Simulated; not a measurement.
**MnSe (Fm-3m): U from its effects**

```yaml
crystal:
  lattice:
    - [0.00000, 2.72000, 2.72000]
    - [2.72000, 0.00000, 2.72000]
    - [2.72000, 2.72000, 0.00000]
  atoms:
    - { symbol: Mn, position: [0.00000, 0.00000, 0.00000] }
    - { symbol: Se, position: [0.50000, 0.50000, 0.50000] }
```

The geometry is a structure as deposited in COD (the entry's cell lengths or inner coordinates differ somewhat from later room-temperature determinations), held fixed and not relaxed.

Functional, mesh and filling: PBE, 11×11×11 k mesh, Fermi–Dirac smearing of 0.03 eV. PAW means the program on its default frozen-core files. Site moments are integrated in spheres about the atoms. Start moments (μB): Mn1 4.

Dudarev's effective U acts on Mn d (Löwdin-orthogonalised free-atom orbitals, fully localised double counting); a gap of 0 means a metal on this mesh, and without U the shell is counted on the orbitals of the PAW file, which can offset it. Some of the runs:

```tsv
U (eV)	largest site moment (μB)	gap (eV)	Mn d electrons	pressure (GPa)
0	4.29	0.00	5.46	-1.1
7	4.64	0.39	5.18	7.4
```

Another run of the series gave largest site moment (μB) = 4.46, gap (eV) = 0.00, Mn d electrons = 5.34, pressure (GPa) = 2.5. Which U did it use?
A. 4.5
B. 1.5
C. 3

B. U (eV) = 1.5.

The whole series:

```tsv
U (eV)	largest site moment (μB)	gap (eV)	Mn d electrons	pressure (GPa)
0	4.29	0.00	5.46	-1.1
1.5	4.46	0.00	5.34	2.5
3	4.53	0.25	5.28	4.2
4.5	4.58	0.32	5.24	5.5
7	4.64	0.39	5.18	7.4
```

These are results for the start and cell typed. The real compound can order otherwise, in a larger cell, or not at all, since semilocal functionals at zero temperature often overstate magnetism.

Timing: 5 timed runs behind this (inputs of 2 atoms) took 9.6 to 12 s of wall time each (median 10 s), on one thread of Arm Neoverse V1. Launch command: `dft run input.yaml --threads 1 --pin off --max-ram 3072MiB --backend cpu --events-out ev --progress --plain --runs-dir out`. The hosts were shared, so the times are rough. The program was a development build.
